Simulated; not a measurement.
Here is a calculation.

input.yaml

```yaml
crystal:
  lattice:
    - [4.208933, 0.0, 0.0]
    - [0.0, 4.208933, 0.0]
    - [0.0, 0.0, 4.208933]
  atoms:
    - { symbol: Pb, position: [0.5, 0.5, 0.5] }
    - { symbol: Zr, position: [0.0, 0.0, 0.0] }
    - { symbol: O, position: [0.0, 0.5, 0.0] }
    - { symbol: O, position: [0.0, 0.0, 0.5] }
    - { symbol: O, position: [0.5, 0.0, 0.0] }
hamiltonian:
  xc: pbe
  pseudopotentials: { kind: paw }
kpoints:
  mp_grid: { grid: [6, 6, 6] }
scf:
  occupations: { method: gaussian, width: 0.013 }
output:
  forces: true
  stress: true
  eigenvalues: true
  write_density: true
  write_potential: true
  elf: true
  volumetric_format: npy
```

Potentials or basis: built-in PAW.

Command:

```bash
$ dft run input.yaml --threads 2 --pin off --max-ram 5632MiB --backend cpu --events-out ev --progress --plain --runs-dir out
```

Problem. What does it give for the band gap on the k mesh?

Solution. 2.29 eV, indirect (least direct gap 2.43 eV).

Problem. What does it give for the pressure?

Solution. -2.4 GPa.

Caveat: the pressure holds a Pulay correction of +0.5 GPa for the finite cutoff; spin-orbit coupling is left out, which as a rule narrows the gap of such compounds by several tenths of an eV. A k mesh can miss the band edges.
